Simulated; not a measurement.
## SrAl2H2: clamped-ion strain scan

Level of theory: DFT PBE, scalar-relativistic, plane waves, PAW. Cutoff 420 eV, Γ-centred 12×12×10 k-points, Gaussian smearing of 0.15 eV. No spin polarisation. Energies are free energies at this smearing, counted from the undisturbed cell; pressure is positive in compression.

The starting cell (as given, not relaxed at this level; it stands at 0.3 GPa, and it needn't be the usual structure):

```yaml
crystal:
  lattice:
    - [4.52530, 0.00000, 0.00000]
    - [-2.26265, 3.91902, 0.00000]
    - [0.00000, 0.00000, 4.72140]
  atoms:
    - { symbol: Sr, position: [0.00000, 0.00000, 0.00000] }
    - { symbol: Al, position: [0.33333, 0.66667, 0.45890] }
    - { symbol: Al, position: [0.66667, 0.33333, 0.54110] }
    - { symbol: H, position: [0.33333, 0.66667, 0.09760] }
    - { symbol: H, position: [0.66667, 0.33333, 0.90240] }
```

The cell is strained by ε times the Voigt pattern (0, 1, 0, 0, 0, 0) (xx, yy, zz, yz, xz, xy; engineering shear) with fractional coordinates fixed. The cell is metallic on the mesh throughout.

| ε | ΔE (meV/atom) | stress summed along the pattern (GPa, tension positive) | pressure (GPa) |
| --- | --- | --- | --- |
| -0.1000 | ? | -17.78 | ? |
| -0.0500 | 19.2 | -7.51 | 3.5 |
| 0.0000 | 0.0 | -0.27 | 0.3 |
| 0.0250 | 3.0 | 2.45 | -0.9 |
| 0.0750 | 27.1 | 6.50 | -2.8 |

Task: Give the withheld values.

Result: ΔE (meV/atom) at ε = -0.1000: 83.7; pressure (GPa) at ε = -0.1000: 7.9.

Cost: 5 of the runs behind this (PBE single point; inputs of 5 atoms) took 21 to 53 s of wall time each (median 48 s), on one thread (processor not recorded). The program was a development build.
